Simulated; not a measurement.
All numbers below come from DFT PBE, scalar-relativistic, plane waves, PAW. All cells share a 420 eV cutoff and Γ-centred k meshes spaced at most about 0.3 Å⁻¹ (about 0.25 or finer for metals, 2π included). No spin polarisation.

All energies are static (0 K, no zero-point motion).

Question: Which of these relaxed structures of ZrRe2 is the lowest in energy?
A.

```
Zr Re
1.0
    -1.60905    1.60905    4.92778
     1.60905   -1.60905    4.92778
     1.60905    1.60905   -4.92778
Zr Re
1 2
Direct
  0.00000 0.00000 0.00000
  0.67514 0.67514 0.00000
  0.32486 0.32486 0.00000
```

B.

```
Zr Re
1.0
     2.84353    0.00000    0.00000
    -1.42176    2.46257    0.00000
     0.00000    0.00000   14.51615
Zr Re
2 4
Direct
  0.00000 0.00000 0.25000
  0.00000 0.00000 0.75000
  0.33333 0.66667 0.07215
  0.66667 0.33333 0.57215
  0.66667 0.33333 0.92785
  0.33333 0.66667 0.42785
```

C.

```
Zr Re
1.0
     5.04626    0.00000    0.00000
    -2.52313    4.37019    0.00000
     0.00000    0.00000    7.05215
Zr Re
3 6
Direct
  0.50000 0.00000 0.00000
  0.50000 0.50000 0.66667
  0.00000 0.50000 0.33333
  0.17150 0.34299 0.00000
  0.82851 0.17150 0.66667
  0.65701 0.82851 0.33333
  0.82851 0.65701 0.00000
  0.17150 0.82851 0.66667
  0.34299 0.17150 0.33333
```

Answer: A. The next of these, B, lies 249 meV/atom higher. Forms: A MoSi2 (C11b) type, I4/mmm; B P6_3/mmc; C P6_422. Counting all near atoms (those within 1.25 times the shortest distance at each site; a plus sign parts nearer from farther groups): A has Zr 8+6, Re 8+5; B has Zr 12, Re 12; C has Zr 10, Re 10+2. All come from invented guesses. The lowest form computed isn't among them: it has the hexagonal Laves (C14) type, space group P6_3/mmc (No. 194), 17.6 Å³/atom, is reached from a cell as deposited in COD and lies 292 meV/atom below the best shown.

These runs have no spin–orbit coupling, which can matter for Re. Cells relaxed within their symmetry can be saddle points. Some candidate types were left out of the draw beforehand, so a known form may be missing.
